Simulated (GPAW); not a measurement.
## HfZrC2 in GPAW: convergence with k mesh

Input of the first run (k mesh 2 × 2 × 2); the others differ in this setting and in those tied to it:

File run.py:

```python
from ase.dft.bandgap import bandgap
from ase.io import read, write
from ase.units import GPa
from gpaw import GPAW, PW

atoms = read('POSCAR')

calc = GPAW(mode=PW(800),
            xc='PBE',
            kpts={'size': (2, 2, 2), 'gamma': True},
            occupations={'name': 'fermi-dirac', 'width': 0.05},
            nbands=31,
            convergence={'density': 1e-05, 'energy': 1e-05},
            maxiter=100,
            txt='gpaw.txt')
atoms.calc = calc
energy = atoms.get_potential_energy()
forces = atoms.get_forces()
stress = atoms.get_stress()
calc.write('gs.gpw')
write('result.traj', atoms)
print(f'Energy: {energy:.6f} eV')
print('Forces (eV/A):')
print(forces.round(4))
print('Stress (GPa):', (stress / GPa).round(3))
print('Fermi level:', round(calc.get_fermi_level(), 4), 'eV')
print(f'Gap: {bandgap(calc)[0]:.4f} eV, direct: {bandgap(calc, direct=True)[0]:.4f} eV')
```

Contents of POSCAR:

```
HfZrC2
1.0
    3.3062983200      0.0000000000      0.0000000000
    0.0000000000      3.3062983200      0.0000000000
    0.0000000000      0.0000000000      4.6678928000
Hf Zr C
1 1 2
Direct
    0.0000000000      0.0000000000      0.0000000000
    0.5000000000      0.5000000000      0.5000000000
    0.5000000000      0.5000000000      0.0000000000
    0.0000000000      0.0000000000      0.5000000000
```

Potentials or basis: GPAW PAW data sets (gpaw-data 1.2.1), pw.

Launch:

```sh
$ OMP_NUM_THREADS=1 python run.py
```

The cell comes from a database or a generator and needn't be the stable form of this composition.

Hardware: 1 thread of Intel(R) Xeon(R) Platinum 8488C (Sapphire Rapids), on a shared host.

```
     k mesh  energy less the tightest run, at zero smearing (meV/atom)  pressure (GPa)  SCF cycles  CPU time (s)  peak memory (GiB)
  2 × 2 × 2                                                     268.75            1.11          14            12               0.19
  3 × 3 × 2                                                      55.68           -0.20          11            10               0.19
  4 × 4 × 3                                                      -1.30            0.25          11            16                0.2
  5 × 5 × 4                                                       1.09            0.93          12            23               0.21
  6 × 6 × 5                                                      -2.18            0.96          11            34               0.22
  7 × 7 × 5                                                      -1.94            0.93          11            34               0.23
  9 × 9 × 6                                                      -1.42            0.97          11            62               0.28
11 × 11 × 8                                                       0.00            0.96          11           110               0.38
```

Against the tightest run, the pressure stays within 0.1 GPa from 5 × 5 × 4 on. Not settled before the last step: the energy (to 1 meV/atom). Meshes of other sizes hit other points, so gaps and Fermi surfaces needn't settle smoothly. The tightest run that finished is the yardstick and may itself not be fully converged.

The run has no spin-orbit coupling, so splittings on Hf are missing.
